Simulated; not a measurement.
## Bands of GeI$_{2}$

```yaml
crystal:
  lattice:
    - [4.13000, 0.00000, 0.00000]
    - [-2.06500, 3.57668, 0.00000]
    - [0.00000, 0.00000, 6.79000]
  atoms:
    - { symbol: Ge, position: [0.00000, 0.00000, 0.00000] }
    - { symbol: I, position: [0.33333, 0.66667, 0.25000] }
    - { symbol: I, position: [0.66667, 0.33333, 0.75000] }
```

Atoms are numbered in the order listed.

The cell is COD entry 9009105, as deposited and not checked against the literature; nothing was relaxed. Its inner coordinates are ideal values, not refined ones.

No spin–orbit coupling, which matters for the heavy atoms here.

The calculation used DFT, PBE, all-electron LAPW, scalar-relativistic.

Sampling and basis: a Γ-centred 8×8×5 k mesh, Fermi–Dirac smearing of 0.01 eV, basis error target 1 meV/atom, no spin polarisation.

Points in fractions of the reciprocal vectors of this cell: Γ (0, 0, 0), M (0.5, 0, 0), K (0.333, 0.333, 0), A (0, 0, 0.5), L (0.5, 0, 0.5), H (0.333, 0.333, 0.5). The path joins them by straight lines in the order Γ–M–K–Γ–A–L–H–A–L; legs that retrace an earlier one aren't tabulated. Energies are in eV from the top of the valence band.

Problem. List the levels at H between -14 and 7 eV.

Solution. -12.15 (×2), -8.02, -4.20 (×2), -3.84, -1.44 (×2), -0.18, 2.97 (×2), 3.66.

Problem. List the levels at M between -14 and 7 eV.

Solution. -12.38, -12.15, -7.90, -4.39, -3.36, -2.92, -2.25, -1.29, -0.81, 2.45, 3.25, 4.46, 4.59.

Problem. List the levels at L between -14 and 7 eV.

Solution. -12.30, -12.22, -7.96, -4.75, -2.77, -2.67, -1.87, -1.60, -1.26, 2.94, 3.14, 3.75, 4.87.

Problem. What is the band gap?

Solution. 1.86 eV.

Kohn–Sham gaps of semilocal functionals usually fall short of measured ones.

Timing: the run behind this (3 atoms in its input) took 52 s (wall time) on one thread (processor not recorded). The program was a development build.
